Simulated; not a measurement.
# Sb₂Ru: do energies and stresses tell the same story?

All numbers below come from an electronic-structure code, DFT PBEsol, scalar-relativistic, plane waves, PAW.

Settings: cutoff 420 eV, Γ-centred mesh 6×6×12 on the computed 6-atom cell, Gaussian smearing of 0.10 eV; no spin polarisation.

Relaxed cell: Pnnm, a = 5.957 Å, b = 6.664 Å, c = 3.176 Å, α = 90.00°, β = 90.00°, γ = 90.00°, 6 atoms in the primitive cell. Whether it is the stable form of this composition wasn't checked.

Energies at zero smearing and pressures from the stress tensor, at volumes with shape and atoms relaxed:
| V (Å³/atom) | E − E(first) (meV/atom) | P (GPa) |
| --- | --- | --- |
| 19.751 | 0.00 | 9.29 |
| 20.382 | -26.31 | 4.24 |
| 21.012 | -34.41 | -0.01 |
| 21.642 | -27.22 | -3.54 |
| 22.273 | -7.24 | -6.51 |

Question: Check P = −dE/dV between neighbouring volumes, and get the bulk modulus from the pressures alone.

Answer: With 1 eV/Å³ = 160.2 GPa:
```tsv
middle V (Å³/atom)	−ΔE/ΔV (GPa)	mean P (GPa)
20.067	6.688	6.767
20.697	2.057	2.118
21.327	-1.827	-1.772
21.958	-5.078	-5.023
```

The two differ by 0.08 GPa at most. The mean of two end pressures misses the average over a step by about ΔV² P″/12, up to 0.07 GPa here; with that taken off 0.02 GPa remains. Around V = 21.012 Å³/atom, the two neighbours give B = −V ΔP/ΔV = 21.012 × 7.78 / 1.261 = 129.7 GPa, against B0 = 129.0 GPa from the Birch–Murnaghan fit of the energies.

Time and hardware: 9 of the runs behind this (inputs of 6 atoms) took 71 s to 1.9 min of wall time each (median 89 s), on 1 to 2 threads of Arm Neoverse V2 or Intel Xeon Platinum 8259CL (Skylake/Cascade Lake). The hosts were shared, and the program was a development build.
